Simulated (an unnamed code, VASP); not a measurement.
This is a calculation of Sr3SnO for VASP 6.6.1.

File INCAR:

```
SYSTEM = Sr3SnO
ALGO = Normal ; EDIFF = 1E-6
EDIFFG = -0.01 ; ENCUT = 480
GGA = PE ; IBRION = 2
ISIF = 3 ; ISMEAR = -1
LASPH = .TRUE. ; LCHARG = .FALSE.
LREAL = .FALSE. ; LWAVE = .FALSE.
NELM = 100 ; NSW = 40
PREC = Accurate ; SIGMA = 0.05
```

The input KPOINTS:

```
k-points
0
G
  5 5 5
  0 0 0
```

The input POSCAR:

```
Sr3SnO
1.0
    5.1200000000      0.0000000000      0.0000000000
    0.0000000000      5.1200000000      0.0000000000
    0.0000000000      0.0000000000      5.1200000000
Sn Sr O
1 3 1
Direct
    0.0000000000      0.0000000000      0.0000000000
    0.5000000000      0.5000000000      0.0000000000
    0.5000000000      0.0000000000      0.5000000000
    0.0000000000      0.5000000000      0.5000000000
    0.5000000000      0.5000000000      0.5000000000
```

Potentials or basis: VASP PAW PBE potentials, release 64 (Sn_d, Sr_sv, O_s).

Launch:

```bash
$ cat potpaw_PBE.64/Sn_d/POTCAR potpaw_PBE.64/Sr_sv/POTCAR potpaw_PBE.64/O_s/POTCAR > POTCAR
$ mpirun -np 1 vasp_std > vasp.out
```

Problem. Set up the same calculation for the unnamed code. Potentials there: unnamed-code PAW.

Solution. As run (the cutoff follows the program's own potentials):

File input.yaml:

```yaml
crystal:
  lattice:
    - [5.12, 0.0, 0.0]
    - [0.0, 5.12, 0.0]
    - [0.0, 0.0, 5.12]
  atoms:
    - { symbol: Sn, position: [0.0, 0.0, 0.0] }
    - { symbol: Sr, position: [0.5, 0.5, 0.0] }
    - { symbol: Sr, position: [0.5, 0.0, 0.5] }
    - { symbol: Sr, position: [0.0, 0.5, 0.5] }
    - { symbol: O, position: [0.5, 0.5, 0.5] }
hamiltonian:
  xc: pbe
  pseudopotentials: { kind: paw }
kpoints:
  mp_grid: { grid: [5, 5, 5] }
scf:
  occupations: { method: fermi_dirac, width: 0.05 }
output:
  forces: true
  stress: true
relax:
  f_tol: 0.01
  max_steps: 40
  cell: { stress_tol: 0.05 }
```

Potentials or basis: unnamed-code PAW.

Run with:

```console
$ dft run input.yaml --threads 2 --pin off --max-ram 5632MiB --backend cpu --events-out ev --progress --plain --runs-dir out
```

Both were run:

|  | VASP | unnamed code | unnamed code less VASP |
| --- | --- | --- | --- |
| relaxed volume (Å³/atom) | 27.76 | 27.68 | -0.082 |
| relaxed cell length with the largest relative difference (Å) | 5.178 | 5.173 | -0.0051 |
| energy change over the relaxation (meV/atom) | -4 | -4 | +0.8 |

Caveats: the plane-wave basis is chosen anew once the cell has moved, so the energies of steps on either side of that aren't comparable (unnamed code). PBE usually gives volumes a little too large and moduli too small. Zero-point motion and thermal expansion aren't in these numbers.

How long it took:

|  | VASP | unnamed code |
| --- | --- | --- |
| wall time | not given | 11 s |
| run on | 1 core | 2 threads |
| processor | Intel Xeon Platinum 8488C (Sapphire Rapids) | Intel Xeon at 2.5 GHz (Skylake/Cascade Lake) |
| launch command | `mpirun -np 1 vasp_std > vasp.out` | `dft run input.yaml --threads 2 --pin off --max-ram 5632MiB --backend cpu --events-out ev --progress --plain --runs-dir out` |

Each run was timed once on a shared host, so it is rough. The unnamed code's time covers its whole relaxation, of 4 steps. The unnamed code was a development build. These times show the scale of the cost.
